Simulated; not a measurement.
A plane-wave DFT run (scalar-relativistic PAW potentials unless the input names others): input and command.

```yaml
crystal:
  lattice:
    - [0.0, 2.8412559012, 2.8412559012]
    - [2.8412559012, 0.0, 2.8412559012]
    - [2.8412559012, 2.8412559012, 0.0]
  atoms:
    - { symbol: Tl, position: [0.0, 0.0, 0.0] }
    - { symbol: F, position: [0.5, 0.5, 0.5] }
basis:
  ecutwfc: 500
kpoints:
  mp_grid: { grid: [8, 8, 8] }
hamiltonian:
  xc: r2scan
scf:
  occupations: { method: gaussian, width: 0.02 }
  max_iter: 100
output:
  forces: true
  eigenvalues: true
  stress: true
magnetization:
  spin_polarized: "yes please"
```

```bash
dft run input.yaml --threads 1 --pin off --max-ram 1331MiB --backend cpu --events-out ev --progress --plain --runs-dir out
```

**Question.** What will the program do with this input?

**Answer.** The program refuses it, because of a value of the wrong type (magnetization.spin_polarized: not typed → "yes please"). Without that key it is accepted.

Abridged log:
```
Error: YAML parse error: error: line 23 column 19: invalid boolean (strict mode expects true/false)
  --> <input>:23:19
   |
21 |   stress: true
22 | magnetization:
23 |   spin_polarized: "yes please"
   |                   ^ invalid boolean (strict mode expects true/false)
```